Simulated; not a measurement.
# As2O3, one structure, two calculations

Cell: a structure deposited in the COD whose atoms were relaxed with PBE, the cell held.

Space group Fd-3m:1 (No. 227); a = 11.0734 Å.

```csv
site,Wyckoff,site symmetry,x,y,z
As,32e,.3m,0.3956,0.3956,0.8956
O,48f,2.mm,0.5723,0.7500,0.2500
```

One atom of each set is listed; the run and its k-mesh use a cell of 20 atoms with edges of 7.83, 7.83, 7.83 Å.

First run. The numbers come from a DFT calculation (PBE, plane waves and PAW, scalar-relativistic, 420 eV cutoff, Γ-centred 3×3×3 k-points, Fermi–Dirac smearing 0.02 eV).

| site | V_zz (10²¹ V/m²) | η |
| --- | --- | --- |
| As | -25.8 | 0.00 |
| O | 11.64 | 0.82 |

Second run. The same atoms and settings, except that the functional is r2SCAN and the cutoff is 500 eV.

**Question.** What does the second run give?

**Answer.** 

| site | V_zz | η | change of V_zz |
| --- | --- | --- | --- |
| As | -27.7 | 0.00 | -1.91 |
| O | 12.19 | 0.81 | +0.55 |

The largest change of V_zz is on As, from -25.8 to -27.7. In per cent, |V_zz| changes by +7 on As, +5 on O (all sites that start above 0.5).

For the second run: The largest force is 0.6 eV/Å, so the atoms aren't at the calculated equilibrium and relaxing them would move these values.

Time and hardware: of two timed runs behind this (inputs of 20 atoms), the shorter needed 26 s of wall time and the longer 45 s, on one thread of Intel Xeon Platinum 8375C (Ice Lake). Launch command: `dft run input.yaml --threads 1 --pin off --max-ram 2560MiB --backend cpu --events-out ev --progress --plain --runs-dir out`. The hosts were shared with other jobs. The program was a development build.
